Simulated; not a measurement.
## Trial inputs on CrAgO2

The reference input for the program (plane-wave DFT with PAW):

```yaml
crystal:
  lattice:
    - [1.4925009028, 0.861695798, 6.17]
    - [-1.4925009028, 0.861695798, 6.17]
    - [0.0, -1.723391596, 6.17]
  atoms:
    - { symbol: Cr, position: [0.5, 0.5, 0.5], spin: 3.0 }
    - { symbol: Ag, position: [0.0, 0.0, 0.0] }
    - { symbol: O, position: [0.1119, 0.1119, 0.1119] }
    - { symbol: O, position: [0.8881, 0.8881, 0.8881] }
basis:
  ecutwfc: 420
kpoints:
  mp_grid: { grid: [6, 6, 6] }
hamiltonian:
  xc: pbe
scf:
  occupations: { method: gaussian, width: 0.1 }
  lower_state_search: "off"
output:
  forces: true
  stress: true
  eigenvalues: true
  populations: true
magnetization:
  spin_polarized: true
```

Command:

```bash
dft run input.yaml --threads 1 --pin off --max-ram 1331MiB --backend cpu --events-out ev --progress --plain --runs-dir out
```

The run converges in 12 SCF iterations on 32 irreducible k-points: pressure 4.26 GPa, largest force 0.599 eV/Å, gap on the sampled k-points 0.64 eV, cell moment 3.00 μB.

The inputs are trials, many of them unsound on purpose. Their numbers show the effect of the settings and aren't properties of the material. Each trial's input is given as a difference from the reference's; energies are extrapolated to zero smearing where there is one, and pressure is positive in compression. Charged cells sit in a uniform background, and their pressures hang on that convention.

Trial 1 (origin moved):

```diff
 crystal:
   atoms:
-    - { symbol: Cr, position: [0.5, 0.5, 0.5], spin: 3.0 }
-    - { symbol: Ag, position: [0.0, 0.0, 0.0] }
-    - { symbol: O, position: [0.1119, 0.1119, 0.1119] }
-    - { symbol: O, position: [0.8881, 0.8881, 0.8881] }
+    - { symbol: Cr, position: [1.083, 1.408, 0.638], spin: 2.64 }
+    - { symbol: Ag, position: [0.583, 0.908, 0.138] }
+    - { symbol: O, position: [0.6949, 1.0199, 0.2499] }
+    - { symbol: O, position: [1.4711, 1.7961, 1.0261] }
-basis:
-  ecutwfc: 420
+basis: {}
```

The run converges in 13 SCF iterations on 32 irreducible k-points: the reference's energy to 0.01 meV per atom, pressure 4.26 GPa, largest force 0.599 eV/Å, gap on the sampled k-points 0.64 eV, cell moment 3.00 μB.

Trial 2:

```diff
 crystal:
   atoms:
-    - { symbol: Cr, position: [0.5, 0.5, 0.5], spin: 3.0 }
+    - { symbol: Cr, position: [0.5, 0.5, 0.5], spin: 2.64 }
 hamiltonian:
-  xc: pbe
+  xc: pbesol
```

The run converges in 12 SCF iterations on 32 irreducible k-points: pressure -3.42 GPa, largest force 0.670 eV/Å, gap on the sampled k-points 0.51 eV, cell moment 3.00 μB.

Trial 3 (volume scaled):

```diff
 crystal:
   lattice:
-    - [1.4925009028, 0.861695798, 6.17]
-    - [-1.4925009028, 0.861695798, 6.17]
-    - [0.0, -1.723391596, 6.17]
+    - [1.5681969285, 0.9053989188, 6.4829274347]
+    - [-1.5681969285, 0.9053989188, 6.4829274347]
+    - [0.0, -1.8107978377, 6.4829274347]
   atoms:
-    - { symbol: Cr, position: [0.5, 0.5, 0.5], spin: 3.0 }
+    - { symbol: Cr, position: [0.5, 0.5, 0.5], spin: 2.64 }
 basis:
-  ecutwfc: 420
+  ecutwfc: 250
+  xc_grid: 4
 kpoints:
-  mp_grid: { grid: [6, 6, 6] }
+  mp_grid: { kspacing: 1.3 }
 scf:
-  occupations: { method: gaussian, width: 0.1 }
+  occupations: { method: fermi_dirac, width: 2.4 }
+  max_iter: 80
+  convergence: { dr2_threshold: "1e-6 eV" }
```

The run converges in 16 SCF iterations on 4 irreducible k-points: energy 1.66 eV per atom above the reference (the smearing is far too wide for the extrapolation to zero width), pressure 23.46 GPa (unreliable at so low a cutoff), largest force 0.564 eV/Å (unreliable too), no gap, cell moment 0.00 μB. It warns that the cutoff lies under the recommended one, 420 eV for these potentials; that the SCF threshold is loose for the forces; that the starting moments were lost; that the SCF threshold is loose for the stress.

Trial 4:

```diff
 crystal:
   atoms:
-    - { symbol: Cr, position: [0.5, 0.5, 0.5], spin: 3.0 }
+    - { symbol: Cr, position: [0.5, 0.5, 0.5] }
-    - { symbol: O, position: [0.1119, 0.1119, 0.1119] }
+    - { symbol: O2+, position: [0.1119, 0.1119, 0.1119] }
 kpoints:
-  mp_grid: { grid: [6, 6, 6] }
+  mp_grid: { grid: [2, 3, 3] }
 scf:
-  occupations: { method: gaussian, width: 0.1 }
-  lower_state_search: "off"
+  occupations: { method: cold, width: room }
+  convergence: { dr2_threshold: "1e-12 eV" }
+  max_iter: 92
 output:
-  populations: true
-magnetization:
-  spin_polarized: true
```

The program refuses the input:

```text
Error: YAML parse error: error: line 9 column 17: `O2+` is not an element symbol (H … Og, case-exact)
```

Next try, with these keys changed back:

```diff
 crystal:
   atoms:
-    - { symbol: Cr, position: [0.5, 0.5, 0.5] }
+    - { symbol: Cr, position: [0.5, 0.5, 0.5], spin: 2.64 }
-    - { symbol: O2+, position: [0.1119, 0.1119, 0.1119] }
+    - { symbol: O, position: [0.1119, 0.1119, 0.1119] }
 scf:
+  lower_state_search: "off"
 output:
+  populations: true
+magnetization:
+  spin_polarized: true
```

The program refuses the input:

```text
Error: YAML parse error: error: line 18 column 39: expected `<number> [<unit>]`, got `room`
```

Next try, with these keys changed back:

```diff
 scf:
-  occupations: { method: cold, width: room }
+  occupations: { method: gaussian, width: 0.1 }
```

The run converges in 18 SCF iterations on 8 irreducible k-points: energy 8.65 meV per atom below the reference, pressure 3.82 GPa, largest force 0.558 eV/Å, gap on the sampled k-points 0.65 eV, cell moment 3.00 μB. It warns that the mesh lowers the symmetry.

Trial 5:

```diff
 crystal:
   atoms:
-    - { symbol: Cr, position: [0.5, 0.5, 0.5], spin: 3.0 }
+    - { symbol: Cr, position: [0.5, 0.5, 0.5], spin: 2.64 }
+total_charge: 0.1
 kpoints:
-  mp_grid: { grid: [6, 6, 6] }
+  mp_grid: { grid: [1, 2, 2] }
 hamiltonian:
-  xc: pbe
+  xc: rpbe
 scf:
-  occupations: { method: gaussian, width: 0.1 }
+  occupations: { method: methfessel_paxton, width: "0.01 Ry" }
```

The run converges in 14 SCF iterations on 3 irreducible k-points: pressure 16.68 GPa (with the neutralising background of the charged cell), largest force 1.526 eV/Å, no gap, cell moment 2.90 μB. It warns that the state wasn't tested for a lower one; that the mesh lowers the symmetry. Forces of RPBE on these PAW sets can be off by 10 %.

Trial 6:

```diff
 crystal:
   atoms:
-    - { symbol: Cr, position: [0.5, 0.5, 0.5], spin: 3.0 }
+    - { symbol: Cr, position: [0.5, 0.5, 0.5], spin: 2.64 }
 basis:
+  ecutrho_ratio: 3
 hamiltonian:
+  dispersion: d3bj
```

The run converges in 13 SCF iterations on 32 irreducible k-points: pressure 0.53 GPa, largest force 0.599 eV/Å, gap on the sampled k-points 0.64 eV, cell moment 3.00 μB. It warns that the density cutoff lies under the recommended one.

Trial 7:

```diff
 crystal:
   atoms:
-    - { symbol: Cr, position: [0.5, 0.5, 0.5], spin: 3.0 }
+    - { symbol: Cr, position: [0.5, 0.5, 0.5], spin: 2.64 }
 kpoints:
-  mp_grid: { grid: [6, 6, 6] }
+  mp_grid: { kspacing: 1.3 }
 hamiltonian:
-  xc: pbe
+  xc: pw92
 scf:
+  mixing: { beta: 0.041, preconditioner: none }
+  max_iter: 74
```

The run converges in 23 SCF iterations on 4 irreducible k-points: pressure -1.04 GPa, largest force 1.589 eV/Å, gap on the sampled k-points 0.35 eV, cell moment 3.00 μB.

Trial 8:

```diff
 crystal:
   atoms:
-    - { symbol: Cr, position: [0.5, 0.5, 0.5], spin: 3.0 }
+    - { symbol: Cr, position: [0.5, 0.5, 0.5], spin: 2.64 }
 basis:
-  ecutwfc: 420
+  ecutwfc: 250
 kpoints:
-  mp_grid: { grid: [6, 6, 6] }
+  mp_grid: { grid: [4, 4, 3] }
 scf:
+  mixing: { preconditioner: none }
+  initial_density: { chi_scale: 0, normalization: atom }
+  max_iter: 85
```

The run converges in 14 SCF iterations on 17 irreducible k-points: energy 1.64 eV per atom above the reference, pressure -2.44 GPa (unreliable at so low a cutoff), largest force 1.072 eV/Å (unreliable too), gap on the sampled k-points 0.78 eV, cell moment 3.00 μB. It warns that the cutoff lies under the recommended one, 420 eV for these potentials; that the mesh lowers the symmetry.

Trial 9:

```diff
 crystal:
   atoms:
-    - { symbol: Cr, position: [0.5, 0.5, 0.5], spin: 3.0 }
+    - { symbol: Cr, position: [0.5, 0.5, 0.5], spin: 2.64 }
 kpoints:
-  mp_grid: { grid: [6, 6, 6] }
+  mp_grid: { grid: [3, 3, 3] }
```

The run converges in 13 SCF iterations on 6 irreducible k-points: energy 7.59 meV per atom below the reference, pressure 3.11 GPa, largest force 0.438 eV/Å, gap on the sampled k-points 0.69 eV, cell moment 3.00 μB.

Trial 10:

```diff
 crystal:
   atoms:
-    - { symbol: Cr, position: [0.5, 0.5, 0.5], spin: 3.0 }
+    - { symbol: Cr, position: [0.5, 0.5, 0.5], spin: 2.64 }
 kpoints:
-  mp_grid: { grid: [6, 6, 6] }
+  mp_grid: { grid: [1, 2, 2] }
 hamiltonian:
-  xc: pbe
+  xc: pw92
+  dispersion: d3bjatm
 scf:
-  occupations: { method: gaussian, width: 0.1 }
+  occupations: { method: tetrahedron }
+  eigensolver: { real_solve: false }
+  max_iter: 99
```

The run converges in 12 SCF iterations on 3 irreducible k-points: pressure -4.45 GPa, largest force 1.816 eV/Å, gap on the sampled k-points 0.45 eV, cell moment 3.00 μB. It warns that the printed bands weren't solved further after the SCF; that the dispersion damping is borrowed from another functional; that the state wasn't tested for a lower one; that the mesh lowers the symmetry; that forces and stress under tetrahedra may miss the energy's slope.

Time and hardware: 11 of the runs behind this (inputs of 4 atoms) needed 3.9 to 21 s of wall time each (median 5 s), on one thread (processor not recorded). For example: RPBE single point, 4.1 s; PBE single point (6 runs), 4 to 14 s each; PBEsol single point, 12 s; PBE+D3(BJ) single point, 21 s. The times give a sense of scale, and aren't a controlled comparison. The program was a development build.
